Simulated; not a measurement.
# LiF (Griceite): the effect of functional

Crystal: LiF (Griceite).

```
CELL_PARAMETERS angstrom
0.00000 1.97289 1.97289
1.97289 0.00000 1.97289
1.97289 1.97289 0.00000
ATOMIC_POSITIONS crystal
F 0.50000 0.50000 0.50000
Li 0.00000 0.00000 0.00000
```

The cell isn't the ideal one: volume scaled by 0.94.

Alike in all runs:

```yaml
Program: an electronic-structure code
Task: single point
Potentials_or_basis: all-electron LAPW, scalar-relativistic
Basis_error_allowed: 0.001 eV/atom
k_mesh: 11 × 11 × 11
Occupations: fermi-dirac, width 0.05 eV
Spin: no spin polarisation
```

```tsv
functional	cutoff	gap on the mesh (eV)	pressure (GPa)
LDA	299 eV (chosen from the basis error)	9.40	-2.2
PBEsol	300 eV (chosen from the basis error)	9.46	3.6
r2SCAN	301 eV (chosen from the basis error)	?	?
```

What does the run with functional r2SCAN give?

gap on the mesh 10.65 eV; pressure 2.8 GPa.

Caveats: an odd mesh through Γ misses points on the zone boundary, where band edges often lie.

Wall times with 2 atoms in the input: LDA single point, 4.4 s; PBEsol single point, 4.8 s; r2SCAN single point, 5.6 s. They ran on one thread of AMD EPYC 7R43 (Zen 3). The times give a sense of scale, and aren't a controlled comparison. The hosts were shared, and the program was a development build.
